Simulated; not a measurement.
**CaAl2Ge2**

```yaml
crystal:
  lattice:
    - [4.17590, 0.00000, 0.00000]
    - [-2.08795, 3.61644, 0.00000]
    - [0.00000, 0.00000, 7.17670]
  atoms:
    - { symbol: Ca, position: [0.00000, 0.00000, 0.00000] }
    - { symbol: Al, position: [0.33333, 0.66667, 0.62930] }
    - { symbol: Al, position: [0.66667, 0.33333, 0.37070] }
    - { symbol: Ge, position: [0.33333, 0.66667, 0.26217] }
    - { symbol: Ge, position: [0.66667, 0.33333, 0.73783] }
```

Atom numbers follow the list: Ca1, Al2, Al3, Ge4, Ge5.

The cell is a measured one (Crystallography Open Database entry 8101147); the temperature and pressure of the measurement aren't taken into account, and nothing was relaxed.

Methods: DFT, PBE, all-electron LAPW, scalar-relativistic; DFT, PBE, PAW with the program's default frozen-core files, scalar-relativistic.

For LAPW: a Γ-centred 8×8×4 k mesh, Fermi–Dirac smearing of 0.05 eV, basis error target 0.5 meV/atom, no spin polarisation. PAW takes a cutoff of 420 eV at this cell. The runs share mesh, smearing and spin set-up. Values come from LAPW unless marked.

```yaml
Löwdin_charges_with_0.34_e_of_the_cell_spilling_out_of_the_atomic_basis_so_their_sizes_and_signs_hang_on_that_basis: Ca1 1.68, Al2 0.19, Ge4 -0.86 e
Volume_per_atom: 146.3 bohr³
```

(1) Give the computed value. Density of states at the Fermi level (0.2 eV bin).

(2) Bader charges (from the PAW run): what does the calculation give?

(3) Largest force: what does the calculation give?

(4) Stress xx, yy, zz (compression positive): what does the calculation give?

(5) Give the computed value. Band gap.

(6) Pressure at this cell: what does the calculation give?

## Answers

(1) 0.28 states/eV per cell.

(2) Ca1 +1.34, Al2 +1.63, Ge4 -2.30 e.

(3) 0.168 eV/Å on Ge4.

(4) 1.30, 1.30, 0.39 GPa.

(5) none: bands cross the Fermi level, a metal.

(6) 1.00 GPa.

Cost: two timed runs behind this (inputs of 5 atoms) took 20 s of wall time each, on 2 threads (processor not recorded). The program was a development build.
